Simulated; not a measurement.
# Structures of YSi$_{2}$Pt$_{2}$: which is lowest?

Plane-wave DFT with scalar-relativistic PAW potentials, cutoff 420 eV, Γ-centred meshes chosen by cell and gap, Gaussian smearing with energies taken to zero width. Every cell was relaxed (cell and atoms) in a run of its own, within the symmetry of its start. Functional: PBE.

Relaxed structures (starts from databases or built by putting these elements on another compound's sites):
A. P4/nmm, 10 atoms in the computed cell, a = 4.203 Å, c = 9.864 Å; sites (symmetry × multiplicity) Y 4mm × 2, Si -4m2 × 2 + 4mm × 2, Pt -4m2 × 2 + 4mm × 2; start: database
B. P-3m1, 5 atoms in the computed cell, a = 4.168 Å, c = 6.485 Å; sites (symmetry × multiplicity) Y -3m. × 1, Si 3m. × 2, Pt 3m. × 2; start: built

Rank them by energy. Could pressure change the order?

| structure | group | E − E(lowest) (meV/atom) | V (Å³/atom) | gap on mesh (eV) |
| --- | --- | --- | --- | --- |
| A | P4/nmm | 0.0 | 17.43 | 0.00 |
| B | P-3m1 | 209 | 19.51 | 0.00 |

A is lowest, 209 meV/atom under B. The lowest is also the densest of these, so pressure wouldn't bring one of the others in at first order. Other structures may lie lower than all of these, and vibrations aren't counted.

Spin-orbit coupling is left out, which matters for the bands of heavy elements.

Cost: of two timed runs behind this (PBE cell relaxation; inputs of 5 to 10 atoms), the shorter needed 2.2 min of wall time and the longer 4.4 min, on 1 to 2 threads of AMD EPYC 7571 or Intel Xeon Platinum 8259CL (Skylake/Cascade Lake). The hosts were shared with other jobs. The program was a development build.
